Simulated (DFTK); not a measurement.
# RuN (F-43m) in DFTK: reference runs

Reference runs on RuN: the cell as given.

All numbers are computed with DFTK 0.8.2; they aren't measurements. Logs are shortened: lines on timing, memory, paths and dates and some standing lists are left out, and cuts for length are marked.

## 1. The structure

Symmetry: F-43m, No. 216, cubic system. Conventional cell: a = 4.564 Å, b = 4.564 Å, c = 4.564 Å, α = 90.00°, β = 90.00°, γ = 90.00°. Ru (site symmetry -43m) is surrounded by 4 N at 1.98 Å. N (site symmetry -43m) is surrounded by 4 Ru at 1.98 Å.

The cell comes from a database or a generator and needn't be the stable form of this composition.

## 2. Single point, PBE

File run.jl:

```julia
using DFTK
using PseudoPotentialData
using Unitful, UnitfulAtomic
using LinearAlgebra, Printf
include("save.jl")
disable_threading()

# lattice vectors are the columns
lattice = austrip(1u"Å") * [           0.0       2.282137       2.282137;
                 2.282137            0.0       2.282137;
                 2.282137       2.282137            0.0]
symbols   = [:Ru, :N]
positions = [[0.0, 0.0, 0.0],
             [0.25, 0.25, 0.25]]
pseudopotentials = PseudoFamily("dojo.nc.sr.pbe.v0_4_1.standard.upf")
elements = Dict(s => ElementPsp(s, pseudopotentials) for s in unique(symbols))
atoms    = [elements[s] for s in symbols]

build_model(lattice, positions; symmetries=true) =
    model_DFT(lattice, atoms, positions;
              functionals=PBE(),
              temperature=austrip(0.05u"eV"),
              smearing=Smearing.FermiDirac(),
              symmetries)
Ecut  = 42.0  # hartree
kgrid = [10, 10, 10]
tol   = 1e-6
to_GPa = ustrip(uconvert(u"GPa", 1u"hartree/bohr^3"))

model = build_model(lattice, positions)
basis = PlaneWaveBasis(model; Ecut, kgrid)
display(basis)
scfres = self_consistent_field(basis;
                               tol,
                               nbandsalg=AdaptiveBands(model; n_bands_converge=15))
display(scfres.energies)
@printf "Fermi level: %.6f eV\n" ustrip(auconvert(u"eV", something(scfres.εF, NaN)))
forces = compute_forces_cart(scfres)
println("Forces (eV/Å)")
for (s, f) in zip(symbols, forces)
    @printf "%-3s %12.6f %12.6f %12.6f\n" s ustrip.(auconvert.(u"eV/Å", f))...
end
stress = compute_stresses_cart(scfres)
println("Stress (GPa)")
display(round.(stress * to_GPa; digits=4))
println("Levels at the first k-point (eV): ", round.(ustrip.(auconvert.(u"eV", scfres.eigenvalues[1][1:scfres.n_bands_converge])); digits=4))
save_scf!(scfres; forces, stress)
```

Potentials or basis: dojo.nc.sr.pbe.v0_4_1.standard.upf (PBE).

Command:

```
> julia --threads=1 run.jl  # save.jl only writes the numbers to a file and isn't shown; printed stress counts tension as positive; times include loading and compiling
```

Standard output:

```text
PlaneWaveBasis discretization:

    Ecut                 : 42.0 Ha
    fft_size             : (40, 40, 40), 64000 total points
    kgrid                : MonkhorstPack([10, 10, 10])
    num.   red. kpoints  : 1000
    num. irred. kpoints  : 73

    Discretized Model(gga_x_pbe+gga_c_pbe, 3D):
        lattice (in Bohr)    : [0         , 4.31261   , 4.31261   ]
                               [4.31261   , 0         , 4.31261   ]
                               [4.31261   , 4.31261   , 0         ]
        unit cell volume     : 160.42 Bohr³

        atoms                : NRu
        pseudopot. family    : PseudoFamily("dojo.nc.sr.pbe.v0_4_1.standard.upf")

        num. electrons       : 21
        spin polarization    : none
        temperature          : 0.0018375 Ha
        smearing             : DFTK.Smearing.FermiDirac()

        terms                : Kinetic()
                               AtomicLocal()
                               AtomicNonlocal()
                               Ewald(nothing)
                               PspCorrection()
                               Hartree()
                               Xc(gga_x_pbe, gga_c_pbe)
                               Entropy()
n     Energy            log10(ΔE)   log10(Δρ)   Diag   Δtime
---   ---------------   ---------   ---------   ----   ------
  1   -111.1370543949                   -0.39    4.0    5.45s
  2   -111.4256595130       -0.54       -0.98    2.0    3.36s
  3   -111.4358351353       -1.99       -1.38    2.8    3.51s
  4   -111.4363957266       -3.25       -2.02    1.6    3.23s
  5   -111.4364260150       -4.52       -2.56    1.6    2.76s
  6   -111.4364293463       -5.48       -3.16    2.0    3.12s
  7   -111.4364294595       -6.95       -3.59    1.7    2.90s
  8   -111.4364294682       -8.06       -4.28    1.6    2.74s
  9   -111.4364294696       -8.85       -4.88    2.3    3.06s
 10   -111.4364294697       -9.91       -5.29    2.0    3.06s
 11   -111.4364294697      -10.74       -5.96    1.5    3.23s
 12   -111.4364294697      -11.91       -6.59    2.2    3.31s
Energy breakdown (in Ha):
    Kinetic             39.6217378
    AtomicLocal         -80.4800145
    AtomicNonlocal      6.8570428
    Ewald               -82.1228162
    PspCorrection       3.3158025
    Hartree             21.4477920
    Xc                  -20.0754902
    Entropy             -0.0004837

    total               -111.436429469745
Fermi level: 11.965207 eV
Forces (eV/Å)
Ru      0.000000     0.000000     0.000000
N       0.000000     0.000000     0.000000
Stress (GPa)
3×3 StaticArraysCore.SMatrix{3, 3, Float64, 9} with indices SOneTo(3)×SOneTo(3):
  2.2417  0.0      0.0
 -0.0     2.2417  -0.0
 -0.0     0.0      2.2417
Levels at the first k-point (eV): [-61.204, -31.1636, -31.1636, -31.1636, -4.7103, 5.0664, 5.0664, 5.0664, 10.3849, 10.3849, 13.298, 16.3342, 16.3342, 16.3342, 26.7852]
```

Run time: 81 s. Hardware: 1 thread of AMD EPYC 9R45 (Zen 5), shared host; peak memory 1.8 GiB.

What came out:

```
Free energy            : -3032.3397 eV
Pressure               : -2.2 GPa
Band gap on the k mesh : none (metal or under the smearing width)
```

Levels at points of the mesh, in eV from the Fermi level:
```
             k point  band 7  band 8  band 9  band 10  band 11  band 12  band 13  band 14
  (0.00, 0.00, 0.00)   -6.90   -6.90   -1.58    -1.58     1.33     4.37     4.37     4.37
 (-0.50, 0.00, 0.00)   -6.25   -6.25   -1.09    -1.09    -0.70     2.62     2.62     6.48
(-0.50, -0.50, 0.00)   -4.64   -4.64   -2.65    -0.61     0.29     0.71     0.71     8.86
```
